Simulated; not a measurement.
Geometry optimisation: input, command and trajectory.

```yaml
crystal:
  lattice:
    - [3.1116107668, 0.0, 0.0]
    - [-1.5558053834, 2.6947339708, 0.0]
    - [0.0, 0.0, 5.0416016421]
  atoms:
    - { symbol: Al, position: [0.0, 0.0, 0.9993125558] }
    - { symbol: Ga, position: [0.6666666667, 0.3333333333, 0.4973012057] }
    - { symbol: "N", position: [0.6666666667, 0.3333333333, 0.1122040998] }
    - { symbol: "N", position: [0.0, 0.0, 0.6275821488] }
basis:
  ecutwfc: 500
kpoints:
  mp_grid: { grid: [12, 12, 6] }
hamiltonian:
  xc: r2scan
scf:
  occupations: { method: gaussian, width: 0.02 }
output:
  forces: true
  stress: true
  eigenvalues: true
relax:
  adjacent_minimum: "off"
  f_tol: 0.01
  max_steps: 30
  cell: { stress_tol: 0.1, fix: [volume] }
```

```bash
dft run input.yaml --threads 1 --pin off --max-ram 2560MiB --backend cpu --events-out ev --progress --plain --runs-dir out
```

Theory: DFT r2SCAN, scalar-relativistic, plane waves, PAW.

The volume is held at 0.97 times that of the relaxed cell.

Of 3 frames 3 are shown, positions in Å and forces in eV/Å; the SCF threshold varies from step to step. Steps run on the plane waves of an earlier cell, with a Pulay correction in the pressure. The basis is chosen afresh for the last frame, the zero of the energies, and at times for earlier ones too; energy and pressure step there, also at an unchanged geometry.

```xyz
4
Lattice="3.1116 0.0000 0.0000 -1.5558 2.6947 0.0000 0.0000 0.0000 5.0416" Properties=species:S:1:pos:R:3:forces:R:3 pbc="T T T" step=1 free_energy_over_end_meV_per_atom=0.01 pressure_GPa=6.63
Al    0.0000    0.0000    5.0381    0.0000    0.0000    0.0249
Ga    1.5558    0.8982    2.5072    0.0000    0.0000   -0.0215
N     1.5558    0.8982    0.5657    0.0000    0.0000   -0.0127
N     0.0000    0.0000    3.1640    0.0000    0.0000    0.0094
4
Lattice="3.1122 0.0000 0.0000 -1.5561 2.6953 0.0000 0.0000 0.0000 5.0396" Properties=species:S:1:pos:R:3:forces:R:3 pbc="T T T" step=2 free_energy_over_end_meV_per_atom=0.00 pressure_GPa=6.63
Al    0.0000    0.0000    5.0370    0.0000    0.0000    0.0059
Ga    1.5561    0.8984    2.5059    0.0000    0.0000   -0.0037
N     1.5561    0.8984    0.5648    0.0000    0.0000   -0.0024
N     0.0000    0.0000    3.1628    0.0000    0.0000    0.0004
4
Lattice="3.1122 0.0000 0.0000 -1.5561 2.6953 0.0000 0.0000 0.0000 5.0396" Properties=species:S:1:pos:R:3:forces:R:3 pbc="T T T" step=3 free_energy_over_end_meV_per_atom=0.00 pressure_GPa=6.63
Al    0.0000    0.0000    5.0370    0.0000    0.0000    0.0060
Ga    1.5561    0.8984    2.5059    0.0000    0.0000   -0.0039
N     1.5561    0.8984    0.5648    0.0000    0.0000   -0.0024
N     0.0000    0.0000    3.1628    0.0000    0.0000    0.0003
```

It took 19 s on 1 thread of Intel(R) Xeon(R) 6975P-C (Granite Rapids), on a shared host, peak memory 0.57 GiB.